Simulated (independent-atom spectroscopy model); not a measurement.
**Electron backscattering and penetration of PrNi₅**

Material: PrNi₅, density 8.486 g/cm³ (from a cell in the Crystallography Open Database). Simulated by single-scattering Monte Carlo in a thick homogeneous target (6000 tracks per energy, so values carry statistical noise): Dirac partial-wave elastic cross sections of free atoms and continuous slowing down by the Joy-Luo formula, without straggling or secondary electrons. Tracks are followed down to 3 % of the beam energy or 100 eV, whichever is larger.

Beam tilt 45° from the normal.

```csv
beam (keV),backscatter coefficient,mean exit energy / beam energy,depth holding 99 % of tracks (nm),median deposition depth (nm),radius holding 90 % of exits (nm)
15,0.45,0.76,620,170,360
20,0.45,0.76,990,280,600
30,0.45,0.75,2000,560,1200
```

Run: 1.9 s of CPU time on 1 thread of Intel(R) Xeon(R) Processor @ 2.60GHz (shared host), peak memory 0.87 GiB.
